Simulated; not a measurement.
Input and command of a calculation (plane waves; scalar-relativistic PAW potentials unless the input names others):

```yaml
crystal:
  lattice:
    - [3.6920873552, 0.0, 0.0]
    - [0.0, 3.8842967191, 0.0]
    - [0.0, 0.0, 6.5254566426]
  atoms:
    - { symbol: Ta, position: [0.5, 0.0, 0.5] }
    - { symbol: Ta, position: [0.0, 0.0, 0.0] }
    - { symbol: O, position: [0.0, 0.0, 0.3203426941] }
    - { symbol: O, position: [0.0, 0.0, 0.6796573059] }
    - { symbol: O, position: [0.5, 0.5, 0.5] }
    - { symbol: O, position: [0.5, 0.0, 0.0] }
    - { symbol: O, position: [0.0, 0.5, 0.0] }
basis:
  ecutwfc: 420
kpoints:
  mp_grid: { grid: [15, 15, 9] }
hamiltonian:
  xc: pbe
scf:
  occupations: { method: gaussian, width: 0.02 }
output:
  forces: true
  eigenvalues: true
  stress: true
accuracy: medium
```

```bash
dft run input.yaml --threads 1 --pin off --max-ram 2560MiB --backend cpu --events-out ev --progress --plain --runs-dir out
```

Abridged log:
```
Pseudopotentials: kind: paw
Pseudopotential: Ta, paw, valence charge 13, recommended cutoff 420 eV (normal)
Pseudopotential: O, paw, valence charge 6, recommended cutoff 420 eV (normal)
Functional definition: PBE
Crystal: 7 atoms, lattice volume = 93.583 Å³
Basis set: ecut = 420 eV, 1817 PW (Γ), exchange–correlation on 50×54×90 points (8 copies of the dense FFT grid, shifted against one another)
Bands: 35, of which v1, the nominal top of the filled ones, is band 28 counted from 1 (27 counted from 0)
Symmetry: 8 space group operations
Space group: Pmmm (ITA 47), of the structure as read, at distance tolerance 4.5e-5 Å
k-points: 320 of 2025
Initial density: superposition of atomic densities (neutral atoms: chi_scale 0, normalization atom), corrected by the library's trained network
Initial wavefunctions: pseudopotential atomic-orbital guess
Functional: x = pbe(κ = 0.804, μ = 0.21951497), c = pbe(β = 0.06672455)
SCF iter   1: F=—  HF=-22706.988406 eV  |F-HF|=—  |Δ(HF+E_count)|=         —  Δρ=7.57e-3  dr2=6.95e-2  ethr=1.77e-3  ⟨swp⟩=6.1  Hψ=46214  notcnv=0
SCF iter   2: F=—  HF=-22706.976551 eV  |F-HF|=—  |Δ(HF+E_count)|=   1.19e-2  Δρ=3.97e-3  dr2=1.46e-2  ethr=1.24e-4  ⟨swp⟩=2.2  Hψ=19078  notcnv=0  defer=624
SCF iter   3: F=—  HF=-22706.974712 eV  |F-HF|=—  |Δ(HF+E_count)|=   1.84e-3  Δρ=2.00e-3  dr2=5.22e-3  ethr=2.60e-5  ⟨swp⟩=2.0  Hψ=16656  notcnv=0  defer=350
automatic band count: iteration 3 solves 34 bands in place of 35: the levels show a gap, and the empty bands left out lie too high to hold charge; the band table lists the bands solved (type scf.n_extra_bands for more)
SCF iter   4: F=—  HF=-22706.974063 eV  |F-HF|=—  |Δ(HF+E_count)|=   6.48e-4  Δρ=5.24e-4  dr2=3.57e-4  ethr=9.33e-6  ⟨swp⟩=2.0  Hψ=16522  notcnv=0  defer=350
SCF iter   5: F=—  HF=-22706.974104 eV  |F-HF|=—  |Δ(HF+E_count)|=   4.10e-5  Δρ=4.28e-4  dr2=1.44e-4  ethr=6.38e-7  ⟨swp⟩=2.0  Hψ=16505  notcnv=0  defer=350
SCF iter   6: F=—  HF=-22706.974094 eV  |F-HF|=—  |Δ(HF+E_count)|=   1.09e-5  Δρ=9.79e-5  dr2=8.94e-6  ethr=2.58e-7  ⟨swp⟩=2.0  Hψ=16146  notcnv=0  defer=350
SCF iter   7: F=—  HF=-22706.974142 eV  |F-HF|=—  |Δ(HF+E_count)|=   4.89e-5  Δρ=5.36e-5  dr2=1.96e-6  ethr=1.60e-8  ⟨swp⟩=2.2  Hψ=19290  notcnv=0  defer=350
SCF iter   8: F=—  HF=-22706.974143 eV  |F-HF|=—  |Δ(HF+E_count)|=   9.31e-8  Δρ=2.26e-5  dr2=3.17e-7  ethr=3.50e-9  ⟨swp⟩=2.0  Hψ=16563  notcnv=0  defer=350
SCF iter   9: F=-22706.974143 eV  HF=-22706.974143 eV  |F-HF|=2.67e-8  |Δ(HF+E_count)|=   1.74e-7  Δρ=4.45e-6  dr2=1.84e-8  ethr=1.79e-10  ⟨swp⟩=8.0  Hψ=41628  notcnv=0
SCF 1 converged in 9 iterations: F = -22706.974143 eV  dr2 = 1.84e-8
SCF converged after 9 iterations
Free energy (F): -22706.974143 eV
Harris-Foulkes:  -22706.974143 eV  (|F-HF|=2.67e-8)
Internal energy: -22706.974143 eV  (E = F + TS)
E sigma→0 (E₀):  -22706.974143 eV
Fermi energy:    8.666364 eV
--- Forces (eV/Å), atoms counted from 1 ---
  atom   1  Ta     0.00000000     0.00000000     0.00000000
  atom   2  Ta     0.00000000     0.00000000     0.00000000
  atom   3  O      0.00000000     0.00000000     0.00024936
  atom   4  O      0.00000000     0.00000000    -0.00024936
  atom   5  O      0.00000000     0.00000000     0.00000000
  atom   6  O      0.00000000     0.00000000     0.00000000
  atom   7  O      0.00000000     0.00000000     0.00000000
--- Stress (GPa, compression-positive) ---
       -0.012194       0.000000       0.000000
        0.000000      -0.001955       0.000000
        0.000000       0.000000       0.011827
  P = ⅓ Tr σ = -0.0008 GPa (-0.008 kbar)
```

Apart from outputs, empty bands and the relaxation, which only the reference makes, the input differs from a reference run on usual settings in accuracy: not typed → "medium"; kpoints.mp_grid.grid: [10, 10, 6] → [15, 15, 9]. The reference, at the same geometry, ended its own course with pressure 0.00 GPa, largest force 0.000 eV/Å, gap on the mesh 0.33 eV. This run converged in 9 SCF iterations with an energy at zero smearing within 0.01 meV/atom of the reference's, pressure 0.00 GPa, largest force 0.000 eV/Å, gap on the mesh 0.37 eV.

The run took 49 s on 1 thread of Intel(R) Xeon(R) Platinum 8375C CPU @ 2.90GHz (Ice Lake) (shared host), peak memory 0.92 GiB.